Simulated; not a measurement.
# HfPd: what changed settings do

All trials start from this input:

```yaml
crystal:
  lattice:
    - [3.30558441, 0.0, 0.0]
    - [0.0, 3.30558441, 0.0]
    - [0.0, 0.0, 3.30558441]
  atoms:
    - { symbol: Hf, position: [0.0, 0.0, 0.0] }
    - { symbol: Pd, position: [0.5, 0.5, 0.5] }
basis:
  ecutwfc: 420
kpoints:
  mp_grid: { grid: [4, 4, 4] }
hamiltonian:
  xc: pbe
scf:
  occupations: { method: gaussian, width: 0.1 }
output:
  forces: true
  stress: true
  eigenvalues: true
```

Command:

```bash
dft run input.yaml --threads 1 --pin off --max-ram 1331MiB --backend cpu --events-out ev --progress --plain --runs-dir out
```

The run converges in 6 SCF iterations on 10 irreducible k-points: pressure 2.48 GPa, no gap.

These settings were drawn at random to show what each does; none of the numbers is a converged property of the crystal. Each trial's input is given as a difference from the reference's; energies are extrapolated to zero smearing where there is one, and pressure is positive in compression. Charged cells sit in a uniform background, and their pressures hang on that convention.

**Question.** Trial 1:

```diff
 basis:
-  ecutwfc: 420
+  ecutwfc: "15 Ry"
 hamiltonian:
-  xc: pbe
+  xc: r2scan
+  dispersion: none
 scf:
-  occupations: { method: gaussian, width: 0.1 }
+  occupations: { method: fermi_dirac }
+  max_iter: 30
+  convergence: { dr2_threshold: "1e-4 eV" }
```

How does this run end?

**Answer.** The run converges in 7 SCF iterations on 10 irreducible k-points: pressure 4.56 GPa (unreliable at so low a cutoff), no gap. It warns that the cutoff lies under the recommended one, 500 eV for these potentials; that the SCF threshold is loose for the forces; that the SCF threshold is loose for the stress.

**Question.** Trial 2:

```diff
+total_charge: 0.1
 basis:
-  ecutwfc: 420
+  ecutwfc: 360
+  ecutrho_ratio: 10
 kpoints:
-  mp_grid: { grid: [4, 4, 4] }
+  mp_grid: { grid: [5, 4, 4] }
 scf:
-  occupations: { method: gaussian, width: 0.1 }
+  occupations: { method: tetrahedron_uncorrected }
```

What does the program give?

**Answer.** The run converges in 8 SCF iterations on 18 irreducible k-points: pressure 5.76 GPa (with the neutralising background of the charged cell), no gap. It warns that the printed bands weren't solved further after the SCF; that the cutoff lies under the recommended one, 420 eV for these potentials; that the mesh lowers the symmetry.

**Question.** Trial 3:

```diff
 kpoints:
-  mp_grid: { grid: [4, 4, 4] }
+  mp_grid: { grid: [5, 1, 3], shift: [0.25, 0.25, 0.25] }
 output:
+  polarization: {}
```

What does the program give?

**Answer.** The program refuses the input:

```text
Error: output.polarization with scf.occupations: <smearing|tetrahedron|explicit> — the Berry phase is that of a manifold of filled bands, the same in number at every k-point — a smearing, tetrahedron or explicit fill defines no such manifold; use scf.occupations.method: fixed on an insulating deck
```

Next try, with these keys changed back:

```diff
 kpoints:
-  mp_grid: { grid: [5, 1, 3], shift: [0.25, 0.25, 0.25] }
+  mp_grid: { grid: [4, 4, 4] }
```

The message stays the same; the change is kept.

**Question.** Trial 4:

```diff
 basis:
-  ecutwfc: 420
+  ecutwfc: "22 Ry"
 kpoints:
-  mp_grid: { grid: [4, 4, 4] }
+  mp_grid: { grid: [2, 2, 2] }
 hamiltonian:
-  xc: pbe
+  xc: lc_wpbe
 scf:
+  convergence: { dr2_threshold: "1e-9 eV" }
```

How does this run end?

**Answer.** The run converges in 23 SCF iterations on 4 irreducible k-points: pressure -8.99 GPa, no gap. It warns that the cutoff lies under the recommended one, 420 eV for these potentials; that the count of filled bands differs between k-points; that the threshold of exact exchange is loose for the stress; that the SCF threshold is loose for the stress.

**Question.** Trial 5:

```diff
 hamiltonian:
-  xc: pbe
+  xc: blyp
 scf:
-  occupations: { method: gaussian, width: 0.1 }
+  occupations: { method: fermi_dirac, width: "300 K" }
+  convergence: { dr2_threshold: "1e-7 eV" }
```

What happens?

**Answer.** The run converges in 7 SCF iterations on 10 irreducible k-points: pressure 8.63 GPa, no gap. It warns that the SCF threshold is loose for the stress.

**Question.** Trial 6:

```diff
 crystal:
   atoms:
-    - { symbol: Hf, position: [0.0, 0.0, 0.0] }
-    - { symbol: Pd, position: [0.5, 0.5, 0.5] }
+    - { symbol: Hf, position: [0.0, 0.0, 0.0], spin: 5.0 }
+    - { symbol: Pd, position: [0.5, 0.5, 0.5], spin: 5.0 }
 hamiltonian:
+  dispersion: d3bj
 scf:
+  lower_state_search: "off"
 output:
+  populations: true
+magnetization:
+  spin_polarized: true
+  magnetic_field: 100
```

How does this run end?

**Answer.** The run converges in 17 SCF iterations on 10 irreducible k-points: pressure -2.69 GPa, no gap, cell moment 0.15 μB (in the typed magnetic field). It warns that the starting moments were lost.